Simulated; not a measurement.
# ZrIr: pressure up to the limit of the methods

The task here is to estimate one member of a computed series from the others.

Method: DFT, PBE, PAW with the program's default frozen-core files, scalar-relativistic.

2 further runs of the same task are left out: 2 that didn't finish.

## Starting point

Symmetry: Pm-3m, No. 221, cubic system. Conventional cell: a = 3.317 Å, b = 3.317 Å, c = 3.317 Å, α = 90.00°, β = 90.00°, γ = 90.00°. Zr (site symmetry m-3m) is surrounded by 8 Ir at 2.87 Å. Ir (site symmetry m-3m) is surrounded by 8 Zr at 2.87 Å.

Structure file:

```
Zr Ir
1.0
     3.31733    0.00000    0.00000
     0.00000    3.31733    0.00000
     0.00000    0.00000    3.31733
Zr Ir
1 1
Direct
  0.50000 0.50000 0.50000
  0.00000 0.00000 0.00000
```

Whether this phase is the stable one at these pressures isn't tested.

Atoms are numbered in the order of the input: Zr1, Ir2.

The first run:

Input file input.yaml:

```yaml
crystal:
  lattice:
    - [3.31733, 0.0, 0.0]
    - [0.0, 3.31733, 0.0]
    - [0.0, 0.0, 3.31733]
  atoms:
    - { symbol: Zr, position: [0.5, 0.5, 0.5] }
    - { symbol: Ir, position: [0.0, 0.0, 0.0] }
kpoints:
  mp_grid: { grid: [11, 11, 11] }
scf:
  occupations: { method: fermi_dirac, width: 0.05 }
hamiltonian:
  xc: pbe
  pseudopotentials: { kind: paw }
output:
  forces: true
  stress: true
relax:
  f_tol: 0.01
  max_steps: 30
```

The run is started by

```sh
dft run input.yaml --threads 1 --pin off --max-ram 2048MiB --backend cpu --events-out ev --progress --plain --runs-dir out
```

Steps of the session up to this table: Atoms relaxed at the given volume, PAW; Volume scaled by 1, PAW; Atoms relaxed at 0.8 of the volume, PAW; Volume scaled by 0.8, PAW; Atoms relaxed at 0.7 of the volume, PAW; Volume scaled by 0.7, PAW; Atoms relaxed at 0.6 of the volume, PAW; Volume scaled by 0.6, PAW.

One table of the session follows, with a row left open; its other results are not shown here.

```
method  volume over the first  volume (Å³/atom)  pressure (GPa)
   PAW                      1            18.253           -1.66
   PAW                    0.8            14.602           63.06
   PAW                    0.7                 ?               ?
   PAW                    0.6            10.952          267.29
```

Estimate the missing values for PAW, 0.7.

As computed: volume (Å³/atom): 12.777; pressure (GPa): 135.33. In the column «volume (Å³/atom)» it lies between PAW, 0.6 (10.952) and PAW, 0.8 (14.602).

Caveats from the session: Warnings in the runs' records: stress scf threshold loose, gradients without spin orbit.

Cost: 8 timed runs behind this (inputs of 2 atoms) took 0.98 to 3.3 s of wall time each (median 2.2 s), on one thread of AMD EPYC 9R14 (Zen 4). The hosts were shared with other jobs. The program was a development build.
